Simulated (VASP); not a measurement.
**LiHF2 in VASP 6.6.1, single-point calculation**

INCAR

```
LREAL = .FALSE.
LASPH = .TRUE.
NELECT = 18.02
ISIF = 2
SIGMA = 0.3
PREC = Accurate
ENCUT = 520
NSW = 0
LWAVE = .FALSE.
NBANDS = 17
ISMEAR = 2
LCHARG = .FALSE.
IBRION = -1
NELM = 120
EDIFF = 1E-7
GGA = PE
```

KPOINTS

```
KPOINTS created by Atomic Simulation Environment
0
Gamma
10 10 6
0 0 0
```

POSCAR

```
Li H  F
 1.0000000000000000
     2.4615909196999999   -1.4284334511000001   -0.2500971740000000
     2.4615909196999999    1.4284334511000001   -0.2500971740000000
    -2.8490365447000001    0.0000000000000000    4.5594951999999997
 Li  H   F
   1   1   2
Cartesian
  0.0000000000000000  0.0000000000000000  0.0000000000000000
 -1.4245182723499998  0.0000000000000000  2.2797475999999999
 -1.3091998130710529  0.0000000000000000  3.3936635646604252
  3.3833451077710519 -0.0000000000000000  0.6656372873395755
```

The recommended PBE PAW datasets give the neutral cell 18 valence electrons.

Command

```
mpirun -np 1 vasp_std
```

**Question.** Predict the outcome of this run.

**Answer.** It didn't converge.

OSZICAR

```
N       E                     dE             d eps       ncg     rms          rms(c)
DAV:   1     0.788800076855E+02    0.78880E+02   -0.97541E+03  5928   0.106E+03
DAV:   2    -0.156841582815E+02   -0.94564E+02   -0.92281E+02  7563   0.254E+02
DAV:   3    -0.192928432574E+02   -0.36087E+01   -0.33823E+01  7255   0.431E+01
DAV:   4    -0.193702836207E+02   -0.77440E-01   -0.77372E-01  6767   0.708E+00
DAV:   5    -0.193721367246E+02   -0.18531E-02   -0.18529E-02  6949   0.900E-01    0.673E+00
DAV:   6    -0.179523168320E+02    0.14198E+01   -0.23463E+00  5990   0.141E+01    0.206E+00
DAV:   7    -0.179207462798E+02    0.31571E-01   -0.11141E-01  7677   0.295E+00    0.131E+00
DAV:   8    -0.180945763658E+02   -0.17383E+00   -0.43111E-02  7188   0.213E+00    0.221E-01
DAV:   9    -0.179212461166E+02    0.17333E+00   -0.84226E-03  6418   0.741E-01    0.188E-01
DAV:  10    -0.180965200647E+02   -0.17527E+00   -0.17701E-03  6377   0.427E-01    0.919E-02
...
DAV: 112    -0.180967340763E+02   -0.17621E+00   -0.40865E-06  5894   0.168E-02    0.878E-02
DAV: 113    -0.179205430330E+02    0.17619E+00   -0.22934E-04  5861   0.125E-01    0.511E-02
DAV: 114    -0.179205260722E+02    0.16961E-04   -0.81161E-05  5858   0.738E-02    0.233E-02
DAV: 115    -0.179205226941E+02    0.33782E-05   -0.20209E-05  6010   0.368E-02    0.103E-02
DAV: 116    -0.180967308707E+02   -0.17621E+00   -0.33446E-06  6354   0.154E-02    0.858E-02
DAV: 117    -0.179205452761E+02    0.17619E+00   -0.23442E-04  5863   0.126E-01    0.535E-02
DAV: 118    -0.179205258820E+02    0.19394E-04   -0.97373E-05  5857   0.809E-02    0.230E-02
DAV: 119    -0.179205226314E+02    0.32506E-05   -0.21299E-05  6051   0.378E-02    0.986E-03
DAV: 120    -0.180967306195E+02   -0.17621E+00   -0.27423E-06  6537   0.141E-02
   1 F= -.18096731E+02 E0= -.18099436E+02  d E =0.108211E-01
```

Standard output (part)

```
POSCAR found type information on POSCAR LiH F
 POSCAR found :  3 types and       4 ions
 LDA part: xc-table for (Slater+PW92), standard interpolation
 POSCAR, INCAR and KPOINTS ok, starting setup
 WAVECAR not read
 entering main loop
 the old and the new charge density differ
    0.673E+00
|     The electronic self-consistency was not achieved in the given           |
|     number of steps (NELM). The forces and other quantities evaluated       |
|     might not be reliable so examine the results carefully. If you find     |
|     spurious results, we suggest increasing NELM, if you were close to      |
|     convergence or switching to a different ALGO or adjusting the           |
|     density mixing parameters otherwise.                                    |
```

The cell is charged and sits in a uniform background.

The VASP run behind this (4 atoms in its input) lasted 7.5 min of wall time on one MPI rank of Intel Xeon Platinum 8488C. The host was shared with other jobs.
